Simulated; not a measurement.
**PbS: the effect of functional**

PbS:

```
Pb S
1.0
     2.05184   -5.91032    0.00000
     2.05184    5.91032    0.00000
     0.00000    0.00000    4.22149
Pb S
2 2
Direct
  0.13056 0.86944 0.25000
  0.86944 0.13056 0.75000
  0.35480 0.64520 0.25000
  0.64520 0.35480 0.75000
```

Measurements of this composition are mostly on another form, of space group No. 225.

The cell isn't the ideal one: volume scaled by 0.96.

Alike in all runs:

* Program: an electronic-structure code
* Task: single point
* Potentials or basis: all-electron LAPW, scalar-relativistic
* Cutoff: 208 eV (chosen from the basis error)
* Basis error allowed: 0.002 eV/atom
* k mesh: 7 × 7 × 6
* Occupations: fermi-dirac, width 0.05 eV
* Spin: no spin polarisation

| functional | gap on the mesh (eV) | pressure (GPa) | largest force (eV/Å) |
| --- | --- | --- | --- |
| LDA | ? | ? | ? |
| PBEsol | 1.07 | 0.4 | 0.23 |
| r2SCAN | 1.44 | 2.5 | 0.26 |

Problem. What does the run with functional LDA give?

Solution. gap on the mesh 1.03 eV; pressure -1.4 GPa; largest force 0.14 eV/Å.

Caveats: spin-orbit coupling is left out, which as a rule narrows the gap of such compounds by several tenths of an eV; an odd mesh through Γ misses points on the zone boundary, where band edges often lie.

Wall time of the runs with 4 atoms in the input: LDA single point, 32 s; PBEsol single point, 32 s; r2SCAN single point, 34 s. They ran on 2 threads of Arm Neoverse V1. Launch command: `dft run input.yaml --threads 2 --pin off --max-ram 6144MiB --backend cpu --events-out ev --progress --plain --runs-dir out`. This isn't a like-for-like benchmark. The hosts were shared, and the program was a development build.
